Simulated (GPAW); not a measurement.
Set up this calculation in GPAW 26.7.0, as an ASE script.

```
Task                : relaxation of cell and atoms
Functional          : PBEsol
Potentials or basis : PAW data sets generated in the run's folder for this functional
Cutoff              : 600 eV
Basis               : pw
k mesh              : 7 × 7 × 7
Occupations         : fermi-dirac, width 0.05 eV
Spin                : no spin polarisation
Target pressure     : 5 GPa
Maxiter             : 150
Optimizer           : BFGS
Fmax                : 0.02 eV/Å
Max steps           : 60
Target pressure     : 5 GPa
Convergence         : density=1e-05 forces=0.0001
```

The system is SnTe.

```
Te Sn
1.0
     0.00000    3.61115    3.61115
     3.61115    0.00000    3.61115
     3.61115    3.61115    0.00000
Te Sn
1 1
Direct
  0.25000 0.25000 0.25000
  0.00000 0.00000 0.00000
```

Measurements of this composition are mostly on another form, of space group No. 225.

The input as run:

run.py

```python
from ase import Atoms
from ase.filters import FrechetCellFilter
from ase.io import write
from ase.optimize import BFGS
from ase.units import GPa
from gpaw import GPAW, PW, setup_paths

setup_paths.insert(0, '.')

atoms = Atoms(['Te', 'Sn'],
              cell=[[0.0, 3.611146, 3.611146],
                    [3.611146, 0.0, 3.611146],
                    [3.611146, 3.611146, 0.0]],
              scaled_positions=[[0.25, 0.25, 0.25],
                                [0.0, 0.0, 0.0]],
              pbc=True)

calc = GPAW(mode=PW(600),
            xc='PBEsol',
            kpts={'size': (7, 7, 7), 'gamma': True},
            occupations={'name': 'fermi-dirac', 'width': 0.05},
            nbands=19,
            convergence={'density': 1e-05, 'forces': 0.0001},
            maxiter=150,
            txt='gpaw.txt')
atoms.calc = calc
opt = BFGS(FrechetCellFilter(atoms, scalar_pressure=5 * GPa), trajectory='relax.traj', logfile='-')
done = opt.run(fmax=0.02, steps=60)
calc.write('gs.gpw')
write('result.traj', atoms)
print('Converged:', done)
print('Cell:', atoms.cell.cellpar().round(4))
print('Volume:', round(atoms.get_volume(), 4))
print(atoms.get_scaled_positions().round(5))
```

Potentials or basis: PAW data sets generated in the run's folder for this functional, pw.

Command:

```sh
$ gpaw-setup -f PBEsol Sn Te
$ OMP_NUM_THREADS=1 python run.py
```

It gave:

```
Relaxed volume                                         : 38.27 Å³/atom
Relaxed cell                                           : a = 4.766 Å, b = 4.766 Å, c = 4.766 Å, α = 60.00°, β = 60.00°, γ = 60.00°
Space group after relaxing (to 0.05 Å)                 : F-43m (No. 216)
Energy change on relaxing (the enthalpy is what falls) : +69.5 meV/atom
Ionic steps                                            : 5
Pressure after relaxing                                : 5.0 GPa
Band gap on the k mesh                                 : none (metal or under the smearing width)
```

Caveat: the real-space grid changes only in steps as the cell moves; the volume moved by over 15 % at a fixed basis, so the end points are rough.

It took 85 s on 1 thread of Arm Neoverse V2 (shared host), peak memory 0.25 GiB.
